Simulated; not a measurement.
The system is AlCo.

```
Co Al
1.0
     2.81940    0.00000    0.00000
     0.00000    2.81940    0.00000
     0.00000    0.00000    2.81940
Co Al
1 1
Direct
  0.50000 0.50000 0.50000
  0.00000 0.00000 0.00000
```

The cell is a database's computed one.

Base run:

| Property | Result |
| --- | --- |
| Program | unnamed code |
| Functional | r2SCAN |
| Potentials or basis | all-electron LAPW, scalar-relativistic |
| Cutoff | 269 eV (chosen from the basis error) |
| Basis error allowed | 0.001 eV/atom |
| k mesh | 9 × 9 × 9 |
| Occupations | fermi-dirac, width 0.05 eV |
| Spin | collinear spin, ferromagnetic start |
| Starting moments | [2.0, 0.0] μB |

Its results: pressure 1.0 GPa.

Task: The run is repeated on the same cell with these changes: functional from r2SCAN to PBEsol; spin from collinear spin, ferromagnetic start to no spin polarisation. What comes out?

Result: Pressure 0.6 GPa.

Several settings changed at once, so the effect can't be laid on one alone.

Caveats: the starting moments weren't kept (some runs).

Wall times with 2 atoms in the input: PBEsol single point, 3.2 s on 2 threads of Intel Xeon Platinum 8259CL (Skylake/Cascade Lake); r2SCAN band structure, 22 s on 2 threads of Intel Xeon Platinum 8488C (Sapphire Rapids). This isn't a like-for-like benchmark. The hosts were shared, and the program was a development build.
